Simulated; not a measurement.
# Sr₄Li₂Si₄N₈O: field gradients at two levels of theory

Cell: a Materials Project structure (computed, not necessarily an observed phase).

Space group P4/mnc (No. 128); a = 9.3741, c = 5.6088 Å.

| site | Wyckoff | site symmetry | x | y | z |
| --- | --- | --- | --- | --- | --- |
| Li | 4e | 4.. | 0.0000 | 0.0000 | 0.1826 |
| Sr | 8h | m.. | 0.9449 | 0.7347 | 0.5000 |
| Si | 8h | m.. | 0.6204 | 0.7309 | 0.5000 |
| N21 | 8h | m.. | 0.4371 | 0.7045 | 0.5000 |
| N29 | 8g | ..2 | 0.6742 | 0.8258 | 0.2500 |
| O | 2b | 4/m.. | 0.0000 | 0.0000 | 0.5000 |

One atom of each set is listed.

First run. Computed with an electronic-structure code: DFT, PBE, plane waves and PAW, scalar-relativistic, 420 eV cutoff, Γ-centred 3×3×5 k-points, Fermi–Dirac smearing 0.02 eV.

```json
{"site": "Li", "V_zz (10²¹ V/m²)": "-0.11", "η": "0.00"}
{"site": "Sr", "V_zz (10²¹ V/m²)": "-4.96", "η": "0.72"}
{"site": "Si", "V_zz (10²¹ V/m²)": "1.31", "η": "0.58"}
{"site": "N21", "V_zz (10²¹ V/m²)": "2.55", "η": "0.05"}
{"site": "N29", "V_zz (10²¹ V/m²)": "2.56", "η": "0.41"}
{"site": "O", "V_zz (10²¹ V/m²)": "-1.64", "η": "0.00"}
```

Second run. The same atoms and settings, except that the functional is r2SCAN and the cutoff is 500 eV.

**Question.** Given the first result, estimate the second.

**Answer.** 

| site | V_zz | η | change of V_zz |
| --- | --- | --- | --- |
| Li | -0.13 | 0.00 | -0.02 |
| Sr | -5.06 | 0.71 | -0.10 |
| Si | 1.35 | 0.58 | +0.04 |
| N21 | 2.58 | 0.05 | +0.03 |
| N29 | 2.58 | 0.50 | +0.02 |
| O | -1.66 | 0.00 | -0.02 |

The largest change of V_zz is on Sr, from -4.96 to -5.06. In per cent, |V_zz| changes by +2 on Sr, +3 on Si, +1 on N, +1 on O (all sites that start above 0.5).

Without spin–orbit coupling (the program notes it for Sr) the gradients can shift by some per cent, and by up to a factor of two, as the program warns. With these PAW files V_zz is typically within 2 to 3 % of all-electron values, but misses above 10 % occur on Li.

Cost: of two timed runs behind this (inputs of 38 atoms), the shorter needed 78 s of wall time and the longer 2.5 min, on one thread of Arm Neoverse V2. Launch command: `dft run input.yaml --threads 1 --pin off --max-ram 2560MiB --backend cpu --events-out ev --progress --plain --runs-dir out`. The hosts were shared, and the program was a development build.
